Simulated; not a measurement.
# SrRh2: a single point and what it writes

Aim: for SrRh2, a crystal from a database, its volume scaled a little, find whether it is a metal or has a gap, how the charge is shared and how far the cell is from equilibrium. The atoms and the cell stay fixed.

The COD entry's cell or inner coordinates are ideal or old and differ from later refinements, so a difference from it is no clean test against experiment.

Program: an electronic-structure code. Level of theory: DFT, r2SCAN, no spin polarisation, plane waves, PAW. These are calculated values, not measurements.

### Step 1. The structure

The structure is cubic, space group Fd-3m (No. 227). The conventional cell has a = 7.639 Å, b = 7.639 Å, c = 7.639 Å, α = 90.00°, β = 90.00°, γ = 90.00°. Rh (site symmetry -3m) is surrounded by 6 Rh at 2.70 Å. Around Sr (site symmetry -43m) lie 12 Rh at 3.17 Å and 4 Sr at 3.31 Å.

Coordinates:

```xyz
6
Lattice="0.0000 3.8196 3.8196 3.8196 0.0000 3.8196 3.8196 3.8196 0.0000" Properties=species:S:1:pos:R:3 pbc="T T T"
Rh    4.7745    4.7745    4.7745
Rh    4.7745    2.8647    2.8647
Rh    2.8647    2.8647    4.7745
Rh    2.8647    4.7745    2.8647
Sr    0.0000    0.0000    0.0000
Sr    1.9098    1.9098    1.9098
```

Its first density is an earlier solution for the same cell, read from a checkpoint.

### Step 2. Self-consistent run

Contents of input.yaml:

```yaml
crystal:
  lattice:
    - [0.0, 3.819575, 3.819575]
    - [3.819575, 0.0, 3.819575]
    - [3.819575, 3.819575, 0.0]
  atoms:
    - { symbol: Rh, position: [0.625, 0.625, 0.625] }
    - { symbol: Rh, position: [0.125, 0.625, 0.625] }
    - { symbol: Rh, position: [0.625, 0.625, 0.125] }
    - { symbol: Rh, position: [0.625, 0.125, 0.625] }
    - { symbol: Sr, position: [0.0, 0.0, 0.0] }
    - { symbol: Sr, position: [0.25, 0.25, 0.25] }
  symmetry: { tolerance: 0.0003 }
kpoints:
  mp_grid: { grid: [8, 8, 8], shift: [0, 0, 0] }
  band_path:
    path:
      - [0.375, 0.375, 0.75]
      - [0.0, 0.0, 0.0]
      - [0.5, 0.5, 0.5]
      - [0.5, 0.25, 0.75]
      - [0.5, 0.0, 0.5]
    npoints: 13
magnetization:
  spin_polarized: false
scf:
  occupations: { method: gaussian, width: 0.0897 }
  lower_state_search: "off"
  max_iter: 200
hamiltonian:
  pseudopotentials: { kind: paw }
  xc: r2scan
basis:
  ecutwfc: 500
  fft_grid_basis: typed
output:
  forces: true
  stress: true
  eigenvalues: true
  bader: true
  populations: true
  elf: true
  write_potential: true
  volumetric_format: npy
  dos:
    e_range: [-12, 8]
    de: 0.05
    projected: { site_lists: { Rh: [Rh], Sr: [Sr] } }
checkpoint:
  read: saved_state
```

Log:

```text
Warning: RAYON_NUM_THREADS=1 ignored (pool sized by the plan → 1); use --threads N
Engine: dft, x86_64-unknown-linux-gnu
Pseudopotentials: kind: paw
Pseudopotential: Rh, paw, valence charge 17, recommended cutoff 500 eV (meta_gga), Rh.paw
Pseudopotential: Sr, paw, valence charge 10, recommended cutoff 500 eV (meta_gga), Sr.paw
Functional definition: r2SCAN
  parameter k0 = 0.174
  parameter k1 = 0.065
  parameter a1 = 4.9479
  exchange = r2scan_x(k0 = k0, k1 = k1, a1 = a1)
  correlation = r2scan_c
Crystal: 6 atoms, lattice volume = 111.449 Å³
Basis set: ecut = 500 eV, 2741 PW (Γ), exchange–correlation on 160×160×160 points (64 copies of the dense FFT grid, shifted against one another)
Bands: 53, of which v1, the nominal top of the filled ones, is band 44 counted from 1 (43 counted from 0)
Symmetry: 48 space group operations
Space group: Fd-3m (ITA 227), of the structure as read, at distance tolerance 1.4e-3 Å
k-points: 29 of 512
Non-local potential: Rh, projectors of the file, l = 0: 3, l = 1: 2, l = 2: 2, l = 3: 1
Non-local potential: Sr, projectors of the file, l = 0: 3, l = 1: 2, l = 2: 2
PAW form: soft (Blöchl's): semilocal exchange-correlation on the pseudo side does not see the compensation charge
PAW frozen core: Rh, regenerated for the run's functional (the file was generated under x = pbe(κ = 0.804, μ = 0.2195149727645171), c = pbe(β = 0.06672455060314922))
PAW frozen core: Sr, regenerated for the run's functional (the file was generated under x = pbe(κ = 0.804, μ = 0.2195149727645171), c = pbe(β = 0.06672455060314922))
PAW one-centre angular grid: Rh, 590 points (default); XC on 160 Gauss nodes
PAW one-centre angular grid: Sr, 302 points (default); XC on 160 Gauss nodes
Initial density: read from a saved state, or passed on in memory by an earlier SCF of this step, an earlier step, the calling program or the single point that the run made first
Initial wavefunctions: pseudopotential atomic-orbital guess
Functional: x = r2scan, c = r2scan; τ floored in thin density (d = 2e-4 eV/Å³)
iter 1 solved again at ethr=4.71e-6 eV; its pass at ethr=3.10e-3 eV (dr2=4.15e-3 eV) is discarded
SCF iter   1: F=-32772.975052 eV  HF=-32772.952580 eV  |F-HF|=2.25e-2  |Δ(HF+E_count)|=         —  Δρ=6.06e-3  dr2=6.23e-3  dr2_τ=1.31e-2  ethr=4.71e-6  ⟨swp⟩=3.0  Hψ=11046  notcnv=0
eigensolver tolerance schedule calibrated: the retry pair's looser diagonalisation under-reported the residual by θ = 0.33 (0.12/decade); ethr = c·dr2/N_el runs at the constant in force after the calibration composes with the one it found (an armed cap, an earlier calibration), c = 7.1e-2
preconditioner: auto → Kerker (q_TF=auto, 2.623 Å⁻¹)  [metal: Δε(μ)=0.015 eV  Ē_g=8.420 eV  σ=0.090 eV  W_gap=0.10  n_scr=26 (ndim 8)  ℏωp=25.4 eV  f_vac=0.000  D(μ)=7.24/eV (n_scr^D=64)]
SCF iter   2: F=-32772.977884 eV  HF=-32772.971944 eV  |F-HF|=5.94e-3  |Δ(HF+E_count)|=   1.94e-2  Δρ=3.08e-3  dr2=1.04e-3  dr2_τ=1.81e-3  ethr=4.71e-6  ⟨swp⟩=2.0  Hψ=2726  notcnv=0
SCF iter   3: F=-32772.978246 eV  HF=-32772.977752 eV  |F-HF|=4.94e-4  |Δ(HF+E_count)|=   5.81e-3  Δρ=8.06e-4  dr2=1.35e-4  dr2_τ=1.18e-4  ethr=8.36e-7  ⟨swp⟩=3.0  Hψ=3010  notcnv=0
SCF iter   4: F=-32772.978280 eV  HF=-32772.978282 eV  |F-HF|=2.16e-6  |Δ(HF+E_count)|=   5.29e-4  Δρ=1.23e-4  dr2=1.46e-5  dr2_τ=8.96e-7  ethr=1.09e-7  ⟨swp⟩=2.0  Hψ=2715  notcnv=0
SCF iter   5: F=-32772.978284 eV  HF=-32772.978284 eV  |F-HF|=1.14e-7  |Δ(HF+E_count)|=   2.62e-6  Δρ=2.79e-5  dr2=1.40e-6  dr2_τ=6.83e-8  ethr=1.17e-8  ⟨swp⟩=2.0  Hψ=2051  notcnv=0
SCF iter   6: F=-32772.978285 eV  HF=-32772.978285 eV  |F-HF|=6.21e-8  |Δ(HF+E_count)|=   3.88e-7  Δρ=8.64e-6  dr2=1.33e-7  dr2_τ=1.17e-8  ethr=1.13e-9  ⟨swp⟩=2.0  Hψ=2668  notcnv=0
SCF iter   7: F=-32772.978285 eV  HF=-32772.978285 eV  |F-HF|=1.13e-9  |Δ(HF+E_count)|=   2.14e-8  Δρ=3.08e-6  dr2=8.40e-9  dr2_τ=6.76e-10  ethr=8.07e-11  ⟨swp⟩=9.9  Hψ=10301  notcnv=0
SCF 1 converged in 7 iterations: F = -32772.978285 eV  dr2 = 8.40e-9
NSCF: frozen V_eff on 53 k-points
SCF converged after 7 iterations
Free energy (F): -32772.978285 eV
Harris-Foulkes:  -32772.978285 eV  (|F-HF|=1.13e-9)
Internal energy: -32772.948867 eV  (E = F + TS)
E sigma→0 (E₀):  -32772.963576 eV
Entropy (-TS):   -0.029418 eV (-4.903 meV/atom)
Fermi energy:    15.643837 eV
--- Per-component energies (eV) ---
  E_band       = -821.768792
  E_kinetic    = 2795.262367
  E_local      = -9847.178393  (includes V_loc(G=0)·N_el)
  E_nonlocal   = 1833.634213
  E_hartree    = 3548.168612
  E_xc         = -1196.278833
  E_vxc        = -1615.588289  (∫ρ·V_xc dr)
  E_paw        = -19852.396028  (= ΣΔE_a)
  E_vpaw       = -1189.066450  (= ΣTr[D̂ρ^β])
  E_aug_tail   = 0.002767  (compensation charges beyond the density's cutoff)
  E_vtau       = 104.820703  (kinetic-family band-sum trace: ∫τ·v_τ [+ j·A + Jᵃ·Aᵃ] dr)
  E_ewald      = -10052.391663
  E_core_change = -1.771911  (= ΣΔE_core)
  E_smearing   = -0.029418  (= −TS)
  E_closure    = -0.000000  (closes the sum)
  Σ components = -32772.978285   (vs F -32772.978285, Δ=0.00e0)
--- Forces (eV/Å), atoms counted from 1 ---
  atom   1  Rh     0.00000000    -0.00000000    -0.00000000
  atom   2  Rh     0.00000000    -0.00000000     0.00000000
  atom   3  Rh     0.00000000     0.00000000    -0.00000000
  atom   4  Rh     0.00000000    -0.00000000    -0.00000000
  atom   5  Sr    -0.00000000     0.00000000    -0.00000000
  atom   6  Sr     0.00000000     0.00000000    -0.00000000
  max |Σ_I F_I| component: 8.10e-18 eV/Å
--- Stress (GPa, compression-positive) ---
        2.478810      -0.000000       0.000000
       -0.000000       2.478810       0.000000
       -0.000000      -0.000000       2.478810
  P = ⅓ Tr σ = 2.4788 GPa (24.788 kbar)
--- Band table (eV; the first three rows and the last of 29) ---
  k-point 0: bands = ["-64.3059", "-64.2269", "-64.2269", "-64.2269", "-31.9471", "-31.5389", "-31.5389", "-31.5389", "-31.3610", "-31.3610", "-31.1988", "-31.1988", "-31.1988", "-31.1408", "-31.1408", "-31.1408", "-19.9922", "-19.7670", "-1.7388", "-1.7388", "-1.7388", "-1.1917", "-1.1917", "-1.1917", "9.5739", "11.1381", "11.5320", "11.5320", "11.5320", "12.4671", "12.4671", "12.9891", "12.9891", "12.9891", "15.1701", "15.1701", "15.1701", "15.2483", "15.2483", "15.2483", "15.3555", "15.3555", "16.9488", "16.9488", "17.3558", "17.3558", "17.3558", "17.6635", "17.6635", "17.6635", "18.2015", "20.3350", "20.3350"]
  k-point 1: bands = ["-64.3037", "-64.2292", "-64.2269", "-64.2269", "-31.9320", "-31.5388", "-31.5328", "-31.5328", "-31.3575", "-31.3575", "-31.2152", "-31.2016", "-31.2016", "-31.1479", "-31.1479", "-31.1408", "-19.9854", "-19.7735", "-1.7461", "-1.7461", "-1.7346", "-1.2026", "-1.1824", "-1.1824", "9.7194", "11.2740", "11.5853", "11.6126", "11.6126", "12.5156", "12.5156", "12.9193", "13.0076", "13.0076", "14.9825", "15.0493", "15.0493", "15.1381", "15.1381", "15.2362", "15.3228", "15.3228", "16.5645", "16.5645", "17.2673", "17.3557", "17.4422", "17.4422", "17.8345", "18.1964", "18.1964", "20.2339", "20.2339"]
  k-point 2: bands = ["-64.2977", "-64.2352", "-64.2269", "-64.2269", "-31.8926", "-31.5385", "-31.5177", "-31.5177", "-31.3458", "-31.3458", "-31.2580", "-31.2143", "-31.2143", "-31.1631", "-31.1631", "-31.1407", "-19.9672", "-19.7911", "-1.7627", "-1.7627", "-1.7398", "-1.2109", "-1.1610", "-1.1610", "10.0957", "11.6244", "11.7625", "11.8159", "11.8159", "12.6617", "12.6617", "12.7730", "13.0968", "13.0968", "14.4885", "14.6690", "14.6690", "14.9091", "14.9091", "15.2073", "15.2902", "15.2902", "15.9093", "15.9093", "16.0039", "17.3556", "17.8048", "18.0623", "18.0623", "18.7266", "18.7266", "20.0084", "20.0084"]
  k-point 28: bands = ["-64.2665", "-64.2665", "-64.2269", "-64.2269", "-31.6917", "-31.6917", "-31.4437", "-31.4437", "-31.3347", "-31.3347", "-31.2880", "-31.2880", "-31.2141", "-31.2141", "-31.1894", "-31.1894", "-19.8784", "-19.8784", "-1.8749", "-1.8749", "-1.4674", "-1.4674", "-1.0548", "-1.0548", "11.8119", "11.8119", "12.4104", "12.4104", "12.7434", "12.7434", "12.8344", "12.8344", "13.5447", "13.5447", "13.6924", "13.6924", "14.0583", "14.0583", "14.1836", "14.1836", "14.9260", "14.9260", "14.9411", "14.9411", "15.9018", "15.9018", "17.4456", "17.4456", "19.7844", "19.7844", "20.1383", "20.1383", "21.3528"]
--- Löwdin populations: 6 sites ---
  site symbol       q [e]
     0     Rh     17.5181
     1     Rh     17.5181
     2     Rh     17.5181
     3     Rh     17.5181
     4     Sr      8.4784
     5     Sr      8.4784
  spilling = 0.011032 (of n_electrons = 88.000000)
--- Bader charges: 6 sites ---
  site symbol  charge [e]  shift [e]
     0     Rh     -0.6383     0.0000
     1     Rh     -0.6383     0.0000
     2     Rh     -0.6383     0.0000
     3     Rh     -0.6383     0.0000
     4     Sr      1.2766     0.0000
     5     Sr      1.2766     0.0000
  estimated error of the sums over rays = 1.9e-4 e
```

Run time: 86 s. Hardware: 1 thread of an x86-64 CPU, shared host; peak memory 0.78 GiB.

### Step 3. How far from equilibrium

All forces vanish by the symmetry of the sites.

Principal stresses (compression positive): 2.48, 2.48, 2.48 GPa; their mean, the pressure, is 2.48 GPa.

### Step 4. Band structure

bands.tsv at the labelled points (eV, zero at the Fermi level):

| point | band 44 | band 45 | band 46 | band 47 | band 48 |
| --- | --- | --- | --- | --- | --- |
| K | -0.54 | -0.10 | 0.26 | 1.44 | 2.65 |
| Γ | 1.30 | 1.71 | 1.71 | 1.71 | 2.02 |
| L | -0.09 | -0.09 | 1.71 | 2.70 | 3.03 |
| W | -0.70 | 0.26 | 0.26 | 1.80 | 1.80 |
| X | -0.33 | -0.23 | -0.23 | 2.16 | 2.16 |

The same bands between the corners:

```
distance (1/Å)  band 46  band 47
          0.00     0.26     1.44
          0.13     0.55     1.18
          0.27     0.83     1.11
          0.40     1.06     1.18
          0.54     1.25     1.42
          0.67     1.74     1.86
          0.81     1.67     1.74
          0.93     1.66     1.71
          1.04     1.71     1.76
          1.15     1.71     2.11
          1.26     1.71     2.19
          1.37     1.71     2.37
          1.48     1.71     2.59
          1.58     1.71     2.70
          1.67     1.59     2.44
          1.76     1.30     1.99
          1.85     0.94     1.64
          1.94     0.69     1.46
          2.03     0.52     1.48
          2.12     0.34     1.67
          2.20     0.25     1.81
          2.26     0.19     1.86
          2.32     0.09     1.94
          2.39    -0.02     2.02
          2.45    -0.11     2.10
          2.51    -0.19     2.14
          2.58    -0.23     2.16
```

### Step 5. Total and projected density of states

States per cell by energy window, from dos.tsv and pdos.tsv (tetrahedra; eV from the Fermi level):

| from | to | total | Rh s | Rh d | Sr s |
| --- | --- | --- | --- | --- | --- |
| -4.5 | -4.0 | 0.81 | 0.23 | 0.51 | 0.04 |
| -4.0 | -3.5 | 3.54 | 0.49 | 2.86 | 0.12 |
| -3.5 | -3.0 | 3.97 | 0.32 | 3.38 | 0.18 |
| -3.0 | -2.5 | 6.19 | 0.36 | 5.41 | 0.25 |
| -2.5 | -2.0 | 4.32 | 0.29 | 3.79 | 0.08 |
| -2.0 | -1.5 | 4.98 | 0.47 | 4.18 | 0.09 |
| -1.5 | -1.0 | 4.14 | 0.36 | 3.47 | 0.09 |
| -1.0 | -0.5 | 5.89 | 0.51 | 5.11 | 0.06 |
| -0.5 | 0.0 | 4.34 | 0.17 | 4.07 | 0.01 |
| 0.0 | 0.5 | 2.29 | 0.20 | 1.93 | 0.02 |
| 0.5 | 1.0 | 1.15 | 0.09 | 0.94 | 0.02 |
| 1.0 | 1.5 | 1.38 | 0.14 | 0.87 | 0.18 |
| 1.5 | 2.0 | 1.48 | 0.23 | 0.50 | 0.40 |

### Step 6. How the electrons are shared

By element, from the tables in the log (a charge is positive for electrons lost): Löwdin charges also hold the electrons that the projection spills.

| element | atoms | Bader charge (e) | Bader volume (Å³) | Löwdin charge (e) |
| --- | --- | --- | --- | --- |
| Rh | 4 | -0.64 | 19.7 | -0.52 |
| Sr | 2 | +1.28 | 16.3 | +1.52 |

The Löwdin projection spills 1.1 % of the electrons and depends on the orbitals chosen; where it disagrees with Bader's partition, neither is an observable.

### Step 7. Fields in real space

Maps in the plane spanned by b and c at height 0.625 along a (axes of the input's cell), one cell: b runs left to right (16 points from zero), c bottom to top (16 points), 60° apart. Near the nuclei they are pseudo-fields.

Valence density. Ten steps from '0' (0.07 e/Å³) to '9' (15.10 e/Å³), finer at the low end (step k begins (100^(k/10) - 1)/99 of the way up):
```
1000000112344321
2210001222222222
4432112344321123
6774212477642124
7997422479974224
6999632369996323
4799742247997422
2477642124677421
1234432112344321
0012222222222210
0000112344321100
0000012467642100
0000002479974200
0000001379997310
0000000247997420
0000000124676421
```

ELF. Ten even steps from '0' (0.02) to '9' (0.78):
```
3321123332244223
2333333322322232
3443333443223322
7884232488742324
8998322389984224
7999723279997232
3899842248998322
2488742324788423
3344322332234433
3333223222322333
1123332244223332
0001332378732331
0000133489984331
0000023489998432
1000013348998433
3100013323787323
```

Atoms within 0.2 Å of the plane, in fractions of b and c: Rh at (0.62, 0.62), Rh at (0.62, 0.12), Rh at (0.12, 0.62).

At the density minimum on some short contacts:

| contact | length (Å) | minimum at (fraction) | density (e/Å³) | ELF |
| --- | --- | --- | --- | --- |
| Rh1–Rh2 | 2.701 | 0.50 | 0.354 | 0.26 |
| Rh1–Sr5 | 3.167 | 0.53 | 0.143 | 0.10 |
| Sr5–Sr6 | 3.308 | 0.53 | 0.068 | 0.02 |

### Step 8. Summary of results

```
                                                 quantity                 value
                                            largest force            0.000 eV/Å
                                                 pressure               2.5 GPa
           formation energy (elements from separate runs)         -0.27 eV/atom
                                                character                 metal
density of states, mean within 0.25 eV of the Fermi level   5.7 per eV per cell
                                            Bader charges  Rh -0.64, Sr +1.28 e
```

**Reading.** Bands cross the Fermi level: a metal; within 0.25 eV of the Fermi level the density of states averages 5.7 per eV per cell, mostly Rh d (87 %). Against the elements' reference phases (Rh fcc, Sr fcc; separate runs with the same functional) the formation energy is -0.27 eV per atom, so it is bound against them, though other compounds may compete. Sr loses most charge (+1.28 e on average) and Rh gains most (-0.64 e). The pressure of 2.5 GPa says the cell is too small.
